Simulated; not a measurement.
## Relaxing osmium (hcp)

These are results of DFT, PBEsol, plane waves (420 eV) with PAW, scalar-relativistic, not measurements. The PAW files were generated under PBE, with cores re-solved for the functional.

k-point mesh 13×13×7, Fermi-Dirac smearing 0.1 eV, no spin polarisation. Cell and atoms relax.

Starting structure:

```yaml
crystal:
  lattice:
    - [2.7351988376, 0.0, 0.0]
    - [-1.3675994188, 2.3687516778, 0.0]
    - [0.0, 0.0, 4.319]
  atoms:
    - { symbol: Os, position: [0.3333333333, 0.6666666667, 0.25] }
    - { symbol: Os, position: [0.6666666667, 0.3333333333, 0.75] }
hamiltonian:
  xc: pbesol
  pseudopotentials:
    kind: paw
    paw:
      Os: "pseudopotentials/Os.paw"
basis:
  ecutwfc: 420
  fft_grid_basis: typed
kpoints:
  mp_grid: { grid: [13, 13, 7], shift: [0, 0, 0] }
magnetization:
  spin_polarized: false
scf:
  occupations: { method: fermi_dirac, width: 0.1 }
relax:
  max_steps: 60
  f_tol: 0.01
  cell: {}
```

**Question.** The pressure at the start is -3.0 GPa. By how much does the volume change?

**Answer.** From 13.99 to 13.89 Å³ per atom, -0.7 %. The final cell has a = 2.730 Å, c = 4.305 Å (c/a = 1.577).

**Question.** How much energy does the relaxation gain?

**Answer.** 1.0 meV per atom.

Run time: a run of the PBEsol relaxation behind this (2 atoms in its input) took 4.9 s of wall time on 4 threads (processor not recorded). The program was a development build.
